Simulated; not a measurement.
NiI2:

```
I Ni
1.0
     1.94600    1.12352    6.54467
    -1.94600    1.12352    6.54467
     0.00000   -2.24705    6.54467
I Ni
2 1
Direct
  0.75000 0.75000 0.75000
  0.25000 0.25000 0.25000
  0.00000 0.00000 0.00000
```

Base run:

```yaml
Program: an electronic-structure code
Functional: PBEsol
Potentials_or_basis: built-in PAW
Cutoff: "420 eV (not typed: the program's choice for these potentials)"
k_mesh: 7 × 7 × 7
Occupations: fermi-dirac, width 0.05 eV
Spin: collinear spin, ferromagnetic start
Starting_moments: "[0.0, 0.0, 0.5] μB"
Fixed_moment: 0.5 μB
```

Its results: pressure -5.4 GPa; site moments I +0.03; Ni +0.40 μB; largest force 1.053 eV/Å.

**Question.** The run is repeated on the same cell with these changes: fixed moment from 0.5 μB to 1.2 μB; moments at the start from [0.0, 0.0, 0.5] to [0.0, 0.0, 1.2]. What comes out?

**Answer.** Pressure -4.7 GPa; site moments I +0.10; Ni +0.89 μB; largest force 1.014 eV/Å.

Caveats: the total moment is fixed, so each spin has its own Fermi level; the PAW data sets come from PBE, with cores solved anew for the run's functional, which leaves a small shift of forces and pressure; forces of over 1 eV/Å show positions far from the minimum, so gaps and moduli don't describe the material at rest; the thresholds are loose for stress.

Timing: of two timed runs behind this (PBEsol single point; inputs of 3 atoms), the shorter needed 5.5 s of wall time and the longer 7.3 s, on 2 threads of Intel Xeon 6975P-C (Granite Rapids). Launch command: `dft run input.yaml --threads 2 --pin off --max-ram 5632MiB --backend cpu --events-out ev --progress --plain --runs-dir out`. The hosts were shared, and the program was a development build.
